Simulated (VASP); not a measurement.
The system is PbAu2.

```
Pb Au
1.0
     0.00000    3.96350    3.96350
     3.96350    0.00000    3.96350
     3.96350    3.96350    0.00000
Pb Au
2 4
Cartesian
  5.9452 5.9452 5.9452
  3.9635 3.9635 3.9635
  2.9726 0.9909 2.9726
  2.9726 2.9726 0.9909
  0.9909 2.9726 2.9726
  0.9909 0.9909 0.9909
```

Program: VASP 6.6.1. Alike in all runs: potentials or basis VASP PAW PBE potentials, release 64 (Pb_d, Au); no spin polarisation; cell as given; k mesh 6 × 6 × 6; cutoff (eV) 520.

Problem. Order these runs on this cell by their pressure, lowest first.
A. level RPBE; smearing fermi-dirac 0.05 eV
B. level PBE; smearing gaussian 0.011 eV
C. level BLYP; smearing fermi-dirac 0.05 eV

Solution. B (7.1 GPa), A (10.0 GPa), C (15.6 GPa).

Caveats: so large a pressure means that the cell lies far from this level's equilibrium, or that cutoff or potentials fall short (some runs); the potentials were made for another functional, which shifts forces and pressure (some runs); the PAW data sets were made with another functional, which shifts forces and pressure a little (some runs).

Wall times with 6 atoms in the input: PBE single point, 2 min; RPBE band structure, 7.1 min; BLYP band structure, 14 min. They ran on one MPI rank of Intel Xeon Platinum 8259CL (Skylake/Cascade Lake). Launch command: `mpirun -np 1 vasp_std > vasp.out`. Each time covers all that its run computed. The hosts were shared with other jobs.
